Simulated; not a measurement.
Cell and atoms are relaxed with the symmetry kept. Start:

```cif
data_structure
_symmetry_space_group_name_H-M 'P4/nmm:1'
_symmetry_Int_Tables_number 129
_cell_length_a 4.1880
_cell_length_b 4.1880
_cell_length_c 7.6186
_cell_angle_alpha 90.000
_cell_angle_beta 90.000
_cell_angle_gamma 90.000
_cell_volume 133.62
loop_
_atom_site_label
_atom_site_type_symbol
_atom_site_symmetry_multiplicity
_atom_site_Wyckoff_symbol
_atom_site_fract_x
_atom_site_fract_y
_atom_site_fract_z
_atom_site_occupancy
Pb1 Pb 2 c 0.00000 0.50000 0.19472 1
Br1 Br 2 c 0.00000 0.50000 0.64636 1
F1 F 2 a 0.50000 0.50000 0.00000 1
```

The calculation used DFT PBE, scalar-relativistic, plane waves, PAW.

Plane waves to 420 eV, a k mesh through Γ of 6×6×4 on the computed 6-atom cell and Gaussian smearing (0.02 eV); no spin polarisation.

Task: What does it relax to?

Result: The volume goes up by 1.93 Å³/atom to 24.20 Å³/atom, and the energy falls by 6.9 meV/atom. Final structure:
Space group P4/nmm:1 (No. 129). a = 4.156 Å, b = 4.156 Å, c = 8.405 Å, α = 90.00°, β = 90.00°, γ = 90.00°
```
atom site symmetry x y z
  Pb    2c       4mm  0.0000  0.5000  0.1801
  Br    2c       4mm  0.0000  0.5000  0.6638
   F    2a      -4m2  0.5000  0.5000  0.0000
```

Spin–orbit coupling is left out, which can shift energies with elements as heavy as these.

Cost: 1 run of about 2.7 core-minutes, on Arm Neoverse V2 (shared hosts).